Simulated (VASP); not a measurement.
# Relaxation of the atoms in VASP: time against plane-wave cutoff (eV)

VASP 6.6.1. In each row only this setting changes. Both runs of a row used the same kind of processor and as many cores (1 or 2 or 4 or 8) on a shared host; rows can differ in both.

| Material | Functional | Atoms | Plane-wave cutoff (eV), loosest | Time (s) | Plane-wave cutoff (eV), tightest | Time (s) | Ratio |
|---|---|---|---|---|---|---|---|
| PtS₂ (P1) | PBE | 3 | 230 | 14 | 520 | 29 | 2.1 |
| GaN (P1) | PBEsol | 4 | 360 | 25 | 640 | 58 | 2.3 |
| WS₂ (P1) | PBEsol | 6 | 230 | 29 | 520 | 82 | 2.8 |
| BaTiO₃ (P1) | PBEsol | 5 | 360 | 49 | 640 | 89 | 1.8 |
| ZrS₂ (P1) | MS2 | 3 | 230 | 57 | 520 | 114 | 2.0 |
| SnO (P1) | AM05 | 4 | 360 | 58 | 640 | 135 | 2.3 |
| CdS (P1) | PBEsol | 4 | 250 | 52 | 550 | 176 | 3.4 |
| KTaO₃ (P1) | PBE | 5 | 360 | 90 | 640 | ? | ? |
| AgCl (molecule in box) | PBE | 2 | 230 | 54 | 520 | 206 | 3.8 |

About how long would the open run take?

It took 179 s, 2.0 times the time of the loosest run.

The tightest run takes 1.8 to 3.8 times as long as the loosest, 2.3 times in the median. These times include fixed costs, such as the start and steps that the setting doesn't touch.

Space groups are those of the cells as run; some cells were distorted on purpose.
